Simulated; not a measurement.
ZnF2:

```
CELL_PARAMETERS angstrom
4.70480 0.00000 0.00000
0.00000 4.70480 0.00000
0.00000 0.00000 3.13380
ATOMIC_POSITIONS crystal
Zn 0.50000 0.50000 0.50000
Zn 0.00000 0.00000 0.00000
F 0.80240 0.19760 0.50000
F 0.69760 0.69760 0.00000
F 0.19760 0.80240 0.50000
F 0.30240 0.30240 0.00000
```

| Quantity | Value |
| --- | --- |
| Program | unnamed code |
| Task | relaxation of cell and atoms |
| Functional | PBE |
| Potentials or basis | built-in PAW |
| Cutoff | 420 eV (not typed: the program's choice for these potentials) |
| k mesh | 6 × 6 × 9 |
| Occupations | fermi-dirac, width 0.05 eV |
| Spin | no spin polarisation |

At the start: volume 11.56 Å³/atom.

Problem. How do energy, volume and symmetry change on relaxing?

Solution. It ends after 10 steps and the volume is 12.19 Å³/atom (+5.5 %); space group P4_2/mnm (No. 136, to 0.05 Å).

Step by step:
| step | energy change (eV) | largest force (eV/Å) | volume (Å³) |
| --- | --- | --- | --- |
| 1 | 0.0000 | 0.0189 | 69.37 |
| 2 | -0.0365 | 0.0353 | 71.06 |
| 3 | -0.0426 | 0.0345 | 72.58 |
| 4 | -0.0426 | 0.0006 | 72.68 |
| 5 | -0.0425 | 0.0013 | 72.73 |
| 6 | -0.0424 | 0.0001 | 72.74 |
| 7 | -0.0655 | 0.0011 | 72.74 |
| 8 | -0.0645 | 0.0013 | 73.08 |
| 9 | -0.0641 | 0.0000 | 73.16 |
| 10 | -0.0662 | 0.0001 | 73.16 |

Final structure:
```xyz
6
Lattice="4.8000 0.0000 0.0000 0.0000 4.8000 0.0000 0.0000 0.0000 3.1756" Properties=species:S:1:pos:R:3 pbc="T T T"
Zn    2.4000    2.4000    1.5878
Zn    0.0000    0.0000    0.0000
F     3.8610    0.9390    1.5878
F     3.3389    3.3389    0.0000
F     0.9390    3.8610    1.5878
F     1.4610    1.4610    0.0000
```

Caveat: the plane-wave basis is chosen anew once the cell has moved, so the energies of steps on either side of that aren't comparable; the pressure holds a Pulay correction of +0.8 GPa for the finite cutoff.

Cost: the PBE cell relaxation behind this (6 atoms in its input) took 39 s of wall time on 2 threads of Intel Xeon at 2.7 GHz, with a peak memory of 0.44 GiB. Launch command: `dft run input.yaml --threads 2 --pin off --max-ram 5632MiB --backend cpu --events-out ev --progress --plain --runs-dir out`. The host was shared, so the time is rough. The program was a development build.
